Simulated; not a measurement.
# HfRu: what symmetry allows forces and stress to be

```
Hf Ru
1.0
     3.32330    0.01525    0.00000
     0.01525    3.37548    0.00000
     0.00000    0.00000    3.36787
Hf Ru
1 1
Direct
  0.00000 0.00000 0.00930
  0.50000 0.50000 0.49070
```

These are results of DFT PBE, scalar-relativistic, plane waves, PAW, not measurements.

Plane waves to 420 eV, a k mesh through Γ of 12×12×12 on the computed 2-atom cell and Gaussian smearing (0.10 eV); no spin polarisation.

This distorted cell has space group P2, with 2 operations.

Question: Without a calculation: in which directions can each atom feel a force?

Answer: A force must be left unchanged by every operation that keeps its atom in place, so it lies in the space that those operations leave fixed. Atoms that the group maps onto each other feel forces of one size.
| atom | site symmetry | operations at the site | equivalent to atom | allowed force (Cartesian) |
| --- | --- | --- | --- | --- |
| Hf1 | 2 | 2 | 1 | along (0.00, 0.00, 1.00) |
| Ru2 | 2 | 2 | 2 | along (0.00, 0.00, 1.00) |

That leaves 2 independent force components of 6, tied by 1 condition that the forces sum to zero, so 1 remains. A relaxation in this cell that keeps the symmetry moves the atoms in these directions alone.

Question: And the stress tensor?

Answer: It must be invariant under the point group, which leaves 4 independent components: yz, xz vanish.

Question: Do the computed values obey this?

Answer: Yes. Forces (eV/Å):
```
Hf1  0.000  0.000 -0.226
Ru2  0.000  0.000  0.226
```

Stress (GPa, compression positive, xx yy zz yz xz xy): -13.22 -16.71 -16.26 0.00 0.00 -0.51. The program imposes the same operations on density, forces and stress, so this confirms the analysis and is no independent test of the calculation.

Spin–orbit coupling is left out, which can shift energies with elements as heavy as these.

Time and hardware: the PBE single point behind this (2 atoms in its input) needed 18 s on one thread (processor not recorded). The command was `dft run input.yaml --threads 1 --pin off --max-ram 1331MiB --backend cpu --events-out ev --progress --plain --runs-dir out`. The program was a development build.
